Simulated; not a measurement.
**E(M) for NiHg (P4/mmm)**

```
Ni Hg
1.0
     2.98399    0.00000    0.00000
     0.00000    2.98399    0.00000
     0.00000    0.00000    3.14000
Ni Hg
1 1
Direct
  0.50000 0.50000 0.50000
  0.00000 0.00000 0.00000
```

The source of the geometry is a structure as deposited in COD; atoms and cell stay fixed.

Functional, mesh and filling: r²SCAN, 13×13×12 k mesh, Fermi–Dirac smearing of 0.1 eV. PAW means the program on its default frozen-core files; LAPW is all-electron LAPW. Site moments are integrated in spheres about the atoms, whose radii differ between the methods. Start moments of the first PAW run (μB): Ni1 1.5.

Each run fixes M = N↑ − N↓ with two Fermi levels; the holding field B = (E_F↑ − E_F↓)/2μB is the slope of the free energy against M over μB. Energies count from each method's free run. The held moment starts spread evenly over Ni1.

The free PAW run: The moments died out: the run ends unmagnetised.

```tsv
M (μB/cell)	ΔF PAW (meV/cell)	ΔF LAPW (meV/cell)	B, PAW (T)	largest site moment, PAW (μB)	pressure, PAW (GPa)
0.00	0.0	0.0	–	0.00	12.8
0.05	+0.5	+0.5	+363	0.05	12.8
0.15	+4.9	+4.8	+1158	0.14	13.0
0.30	+21.0	–	+2624	0.28	13.3
0.50	+65.9	–	+5260	0.46	14.1
0.80	+191.5	+189.1	+9375	0.71	15.9
1.20	+494.9	+490.5	+17156	0.99	19.1
```

**Question.** The unpolarised density of states at the Fermi level, averaged over the smearing, is 1.05 states/eV per cell. What Stoner enhancement follows from the smallest held moment?

**Answer.** S = M/(μB·B·N) = 0.05/(0.0210 eV × 1.05/eV) ≈ 2.3, so I·N/2 ≈ 0.56; the Stoner criterion for ferromagnetism asks for 1. On this mesh S is a rough figure.

**Question.** Fit ΔF = E₀ + a₂M² + a₄M⁴ to the PAW points up to M = 0.80 μB, leaving out M = 0.30. What does the fit give, and how well does it predict the point left out?

**Answer.** E₀ = -0.2 meV, a₂ = +241.92 meV/μB², a₄ = +89.976 meV/μB⁴, with a worst miss of 0.4 meV. At M = 0.30 it gives +22.3 meV against the computed +21.0. Since a₂ > 0 the fit has its minimum at M = 0.

**Question.** Check μB·B = dF/dM between M = 0.50 and 0.80 μB with the PAW numbers.

**Answer.** ΔF/ΔM = +125.5 meV / 0.30 = +418.4 meV per μB, which is +7228 T with μB = 0.05788 meV/T. The mean of the two holding fields is +7317 T. The slope equals the mean of B over the step, so the two agree where B(M) is nearly straight between its ends, and here they lie within a tenth of each other.

Separate runs put a uniform field on the spins (g = 2):

| field (T) | M PAW (μB/cell) | M LAPW (μB/cell) |
| --- | --- | --- |
| 500 | 0.068 | 0.070 |
| 1000 | 0.131 | 0.134 |

The PAW files were made with PBE; the program remakes their cores once for the run's functional and then keeps them frozen. The runs typed with the search for lower states off end where their start leads. Spin–orbit coupling is left out although heavy atoms are present. r²SCAN is known to give itinerant transition metals moments and polarisation energies that are too large. None of this fixes the real material's magnetic order: only patterns that fit the cell were computed, at zero temperature, with a functional that can overstate moments.

Time and hardware: 19 timed runs behind this (inputs of 2 atoms) took 20 s to 5.3 min of wall time each (median 77 s), on one thread of Arm Neoverse V1. Launch command: `dft run input.yaml --threads 1 --pin off --max-ram 3072MiB --backend cpu --events-out ev --progress --plain --runs-dir out`. The hosts were shared, and the program was a development build.
